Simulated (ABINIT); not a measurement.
# Li2TiO3 (C2/c) in ABINIT: reference runs

How does Li2TiO3 come out in PBE? The cell is run as given and disturbed.

Everything below comes from runs of ABINIT 10.8.3 (patched build). Logs are shortened: lines on timing, memory, paths and dates and some standing lists are left out, and cuts for length are marked. The log counts tension as positive stress, the text compression.

**1. The crystal as given**

The structure is monoclinic, space group C2/c (No. 15). The conventional cell has a = 5.142 Å, b = 8.562 Å, c = 5.034 Å, α = 90.00°, β = 111.93°, γ = 90.00°. Ti (site symmetry 2) has 6 O at 1.95 to 1.98 Å as nearest neighbours. O (site symmetry -1) has 2 Ti at 1.98 Å and 4 Li at 2.03 to 2.11 Å as nearest neighbours. O (site symmetry 1) has 2 Ti at 1.95 to 1.97 Å and 3 Li at 1.99 to 2.08 Å as nearest neighbours. Around Li (site symmetry 2) lie 6 O at 2.07 to 2.11 Å. Li (site symmetry 2) has 6 O at 1.99 to 2.27 Å as nearest neighbours.

The cell comes from a database or a generator and needn't be the stable form of this composition.

**2. Single point, PBE**

Input file run.abi:

```
# Pseudopotentials
pp_dirpath "./"
pseudos "Ti.GGA_PBE-JTH.xml, O.GGA_PBE-JTH.xml, Li.GGA_PBE-JTH.xml"

# Structure
acell 4.9935619694 4.9935619694 5.0340908907 Angstrom
rprim
     0.5148716305    -0.8572672886     0.0000000000
     0.5148716305     0.8572672886     0.0000000000
    -0.3735050869     0.0000000000     0.9276281313
ntypat 3
znucl 22 8 3
natom 12
typat 1 1 2 2 2 2 2 2 3 3 3 3
xred
     0.5896021000     0.4103979000     0.7500000000
     0.4103979000     0.5896021000     0.2500000000
     0.0000000000     0.5000000000     0.0000000000
     0.6493845900     0.7983304600     0.0111928800
     0.5000000000     0.0000000000     0.5000000000
     0.3506154100     0.2016695400     0.9888071200
     0.2016695400     0.3506154100     0.4888071200
     0.7983304600     0.6493845900     0.5111928800
     0.2437255100     0.7562744900     0.7500000000
     0.9194118500     0.0805881500     0.7500000000
     0.7562744900     0.2437255100     0.2500000000
     0.0805881500     0.9194118500     0.2500000000
chkprim 0
chksymtnons 0
tolsym 1.0e-6

# Plane-wave basis
ecut 23.0
pawecutdg 45.0
pawxcdev 0

# k points
kptopt 1
ngkpt 7 7 6
nshiftk 1
shiftk 0.0 0.0 0.0

# Exchange and correlation
ixc 11

# Bands and occupations
nband 44
occopt 3
tsmear 0.00183747

# SCF cycle
nstep 100
tolvrs 1.0e-9

# Output
iomode 3
prtwf 0
prteig 0
prtebands 0
enunit 2
prtden 1
prtvha 1
prtvclmb 1
prtpot 1
```

Potentials or basis: JTH PAW PBE v2.0.

Run with:

```bash
mpirun --bind-to none -np 4 abinit run.abi > log 2>&1
```

run.abo:

```text
.Version 10.8.3 of ABINIT
 Symmetries : space group C2/c (# 15); Bravais mC (1-face-center monocl.)
================================================================================
 Values of the parameters that define the memory need of the present run
     intxc =       0    ionmov =       0      iscf =      17    lmnmax =      18
     lnmax =       6     mgfft =      45  mpssoang =       3    mqgrid =    3001
     natom =      12  nloc_mem =       2    nspden =       1   nspinor =       1
    nsppol =       1      nsym =       4    n1xccc =       1    ntypat =       3
    occopt =       3   xclevel =       2
       mpw =        3677          nfft =       91125          nkpt =          88
Pmy_natom=         3
 PAW method is used; the additional fine FFT grid is defined by:
   mgfftf=        60    nfftf =    216000
================================================================================
================================================================================

--------------------------------------------------------------------------------
------------- Echo of variables that govern the present computation ------------
--------------------------------------------------------------------------------
 -outvars: echo values of preprocessed input variables --------
            acell      9.4364645149E+00  9.4364645149E+00  9.5130530764E+00 Bohr
              amu      4.78800000E+01  1.59994000E+01  6.94100000E+00
          chkprim           0
      chksymtnons           0
             ecut      2.30000000E+01 Hartree
           enunit           2
                       outvar_i_n : Printing only first  50 k-points.
              ixc          11
                       outvar_i_n : Printing only first  50 k-points.
         kptrlatt        7    0    0      0    7    0      0    0    6
          kptrlen      5.70783185E+01
            natom          12
            nband          44
            ngfft          45      45      45
          ngfftdg          60      60      60
             nkpt          88
            nstep         100
             nsym           4
           ntypat           3
                       prtocc : prtvol=0, do not print more k-points.
           occopt           3
        pawecutdg      4.50000000E+01 Hartree
         pawxcdev           0
        prtebands           0
           prteig           0
           prtpot           1
         prtvclmb           1
           prtvha           1
            prtwf           0
            rprim      5.1487163050E-01 -8.5726728860E-01  0.0000000000E+00
                       5.1487163050E-01  8.5726728860E-01  0.0000000000E+00
                      -3.7350508690E-01  0.0000000000E+00  9.2762813130E-01
          spgroup          15
           tolsym      1.00000000E-06
           tolvrs      1.00000000E-09
[... 323 lines left out ...]
'-kT*entropy'       : -6.61432259986793E-14
total_energy        : -2.44978977087437E+02
total_energy_eV     : -6.66621756767157E+03
...

--- !EnergyTermsDC
iteration_state     : {dtset: 1, }
comment             : '"Double-counting" decomposition of free energy'
band_energy         : -3.63056612308675E+01
Ewald energy        : -1.69243512521607E+02
psp_core            :  1.05284025702077E+01
xc_dc               : -5.03173076956179E+01
PAW spherical_terms :  3.59101557946941E-01
internal            : -2.44978977319938E+02
'-kT*entropy'       : -6.61432259986793E-14
total_energy_dc     : -2.44978977319938E+02
total_energy_dc_eV  : -6.66621757399824E+03
...

--- !EnergyTermsWithPAWCore
iteration_state     : {dtset: 1, }
comment             : 'Components of total free energy, including PAW core contributions'
Total energy        : -2.18997168209157E+03
Total energy DC     : -2.18997168232407E+03
Total energy (eV)   : -5.95921653091545E+04
Total energy DC (eV): -5.95921653154812E+04
...

 Cartesian components of stress tensor (hartree/bohr^3)
  sigma(1 1)= -1.39499005E-04  sigma(3 2)=  0.00000000E+00
  sigma(2 2)= -1.51623376E-04  sigma(3 1)= -6.05742882E-06
  sigma(3 3)= -1.43295810E-04  sigma(2 1)=  0.00000000E+00

-Cartesian components of stress tensor (GPa)         [Pressure=  4.2603E+00 GPa]
- sigma(1 1)= -4.10420243E+00  sigma(3 2)=  0.00000000E+00
- sigma(2 2)= -4.46091374E+00  sigma(3 1)= -1.78215709E-01
- sigma(3 3)= -4.21590828E+00  sigma(2 1)=  0.00000000E+00

== END DATASET(S) ==============================================================
================================================================================

 -outvars: echo values of variables after computation  --------
            acell      9.4364645149E+00  9.4364645149E+00  9.5130530764E+00 Bohr
           etotal     -2.4497897732E+02
            fcart      7.1466620676E-20  7.0674262113E-04  4.4737501112E-20
                       3.7418497874E-20 -7.0674262113E-04  6.2477972238E-22
                       2.3245065069E-22 -9.3173624198E-21 -4.4239138951E-21
                       1.5512269913E-03  9.3228209012E-04  3.4294908419E-04
                       2.3245065069E-22 -9.3173624198E-21 -4.4239138951E-21
                      -1.5512269913E-03 -9.3228209012E-04 -3.4294908419E-04
                      -1.5512269913E-03  9.3228209012E-04 -3.4294908419E-04
                       1.5512269913E-03 -9.3228209012E-04  3.4294908419E-04
                      -7.5091471696E-22  2.8503998558E-05 -3.9627978976E-21
                      -1.1570822924E-22 -1.7700754357E-05 -4.1480816862E-21
                      -1.5735917899E-21 -2.8503998558E-05 -6.0081717754E-21
                       5.8060953062E-22  1.7700754357E-05 -4.6997461040E-21
            rprim      5.1487163050E-01 -8.5726728860E-01  0.0000000000E+00
                       5.1487163050E-01  8.5726728860E-01  0.0000000000E+00
                      -3.7350508690E-01  0.0000000000E+00  9.2762813130E-01
           strten     -1.3949900515E-04 -1.5162337610E-04 -1.4329580982E-04
                       0.0000000000E+00 -6.0574288167E-06  0.0000000000E+00
           xangst      1.1608494765E+00 -7.6714044496E-01  3.5023232443E+00
                       2.1009787543E+00  7.6714044496E-01  1.1674410814E+00
                       1.2855216966E+00  2.1404086650E+00  0.0000000000E+00
                       3.7010927061E+00  6.3761006152E-01  5.2268111726E-02
                       3.4539241880E-01 -2.1404086650E+00  2.3348821629E+00
                      -4.3926447536E-01 -6.3761006152E-01  4.6174962140E+00
                       5.0086480244E-01  6.3761006152E-01  2.2826140511E+00
                       2.7609634283E+00 -6.3761006152E-01  2.3871502746E+00
                       1.1608494765E+00  2.1941285560E+00  3.5023232443E+00
                       1.1608494765E+00 -3.5908510317E+00  3.5023232443E+00
                       2.1009787543E+00 -2.1941285560E+00  1.1674410814E+00
                       2.1009787543E+00  3.5908510317E+00  1.1674410814E+00
             xred      5.8960210000E-01  4.1039790000E-01  7.5000000000E-01
                       4.1039790000E-01  5.8960210000E-01  2.5000000000E-01
                       2.9040138157E-17  5.0000000000E-01  0.0000000000E+00
                       6.4938459000E-01  7.9833046000E-01  1.1192880000E-02
                       5.0000000000E-01  2.1260421328E-17  5.0000000000E-01
                       3.5061541000E-01  2.0166954000E-01  9.8880712000E-01
                       2.0166954000E-01  3.5061541000E-01  4.8880712000E-01
                       7.9833046000E-01  6.4938459000E-01  5.1119288000E-01
                       2.4372551000E-01  7.5627449000E-01  7.5000000000E-01
                       9.1941185000E-01  8.0588150000E-02  7.5000000000E-01
                       7.5627449000E-01  2.4372551000E-01  2.5000000000E-01
                       8.0588150000E-02  9.1941185000E-01  2.5000000000E-01
 Calculation completed.
```

It took 4.8 min on 4 MPI ranks of Arm Neoverse V2, shared host; peak memory 0.96 GiB.

Results:

```
Free energy            : -6666.2176 eV
Pressure               : 4.3 GPa
Largest force          : 0.095 eV/Å
Band gap on the k mesh : 2.55 eV, indirect (least direct gap 2.63 eV)
```

Forces in eV/Å, atoms in the order of the input:
```
Ti   0.000  0.036  0.000
Ti   0.000 -0.036  0.000
O    0.000  0.000  0.000
O    0.080  0.048  0.018
O    0.000  0.000  0.000
O   -0.080 -0.048 -0.018
O   -0.080  0.048 -0.018
O    0.080 -0.048  0.018
Li   0.000  0.001  0.000
Li   0.000 -0.001  0.000
Li   0.000 -0.001  0.000
Li   0.000  0.001  0.000
```

Levels at points of the mesh, in eV from the valence-band top:
| k point | band 34 | band 35 | band 36 | band 37 | band 38 | band 39 |
| --- | --- | --- | --- | --- | --- | --- |
| (0.00, 0.00, 0.00) | -0.13 | -0.12 | 0.00 | 3.09 | 3.38 | 3.48 |
| (0.00, 0.00, 0.50) | -0.73 | -0.31 | -0.31 | 3.47 | 3.47 | 3.76 |

Caveat: an odd mesh through Γ misses points on the zone boundary, where band edges often lie; the atomic spheres overlap.

**3. Single point, PBE (atoms moved at random, drawn with an rms of 0.05 Å)**

Input file run.abi:

```
# Pseudopotentials
pp_dirpath "./"
pseudos "Ti.GGA_PBE-JTH.xml, O.GGA_PBE-JTH.xml, Li.GGA_PBE-JTH.xml"

# Structure
acell 3*1.0
rprim
     4.8585678675    -8.0895723433     0.0000000000
     4.8585678675     8.0895723433     0.0000000000
    -3.5531737138     0.0000000000     8.8245756425
ntypat 3
znucl 22 8 3
natom 12
typat 1 1 2 2 2 2 2 2 3 3 3 3
xred
     0.5956760000     0.3950330000     0.7488800000
     0.4084350000     0.5937250000     0.2504310000
    -0.0027820000     0.5038890000    -0.0015050000
     0.6355810000     0.7890800000     0.0057880000
     0.4899650000    -0.0136910000     0.5033310000
     0.3536110000     0.1991700000     0.9921060000
     0.2034290000     0.3449740000     0.4781020000
     0.8099890000     0.6645310000     0.5199960000
     0.2469380000     0.7739220000     0.7630960000
     0.9121600000     0.0752690000     0.7555290000
     0.7557610000     0.2430070000     0.2472870000
     0.0862390000     0.9356350000     0.2495360000
chkprim 0
chksymtnons 0
tolsym 1.0e-6

# Plane-wave basis
ecut 23.0
pawecutdg 45.0
pawxcdev 0

# k points
kptopt 1
ngkpt 7 7 6
nshiftk 1
shiftk 0.0 0.0 0.0

# Exchange and correlation
ixc 11

# Bands and occupations
nband 44
occopt 3
tsmear 0.05 eV

# SCF cycle
nstep 100
tolvrs 1.0e-9

# Output
iomode 3
prtwf 0
prtden 0
prteig 0
prtebands 0
enunit 1
```

Potentials or basis: JTH PAW PBE v2.0.

Run with:

```bash
mpirun --bind-to none -np 4 abinit run.abi > log 2>&1
```

It took 8.5 min on 4 MPI ranks of Arm Neoverse V2, shared host; peak memory 1.1 GiB.

It converged, with:

```yaml
Free_energy: -6666.0150 eV
Pressure: 4.6 GPa
Largest_force: 1.665 eV/Å
Band_gap_on_the_k_mesh: 2.42 eV, indirect (least direct gap 2.59 eV)
```

Forces in eV/Å, atoms in the order of the input:
```
Ti   0.404  1.612 -0.100
Ti   0.002 -1.096  0.188
O   -0.129 -0.304  0.006
O    0.373 -0.028  0.157
O    0.647  0.371  0.136
O    0.032  0.036 -0.107
O   -0.186  0.120  0.301
O   -0.739 -0.143 -0.282
Li  -0.217 -0.237 -0.241
Li   0.042 -0.275 -0.003
Li   0.093  0.009  0.104
Li  -0.321 -0.066 -0.158
```

Stress tensor (GPa, compression positive):
```
4.19 0.91 1.67
0.91 5.68 1.38
1.67 1.38 4.06
```

Levels at points of the mesh, in eV from the valence-band top:
```tsv
k point	band 32	band 33	band 34	band 35	band 36	band 37	band 38	band 39	band 40	band 41
(0.00, 0.00, 0.00)	-0.85	-0.51	-0.20	-0.08	0.00	2.91	3.38	3.39	3.92	4.02
(0.00, 0.00, 0.50)	-1.10	-0.79	-0.73	-0.35	-0.33	3.33	3.36	3.66	3.78	3.94
```

Caveat: an odd mesh through Γ misses points on the zone boundary, where band edges often lie; the atomic spheres overlap.
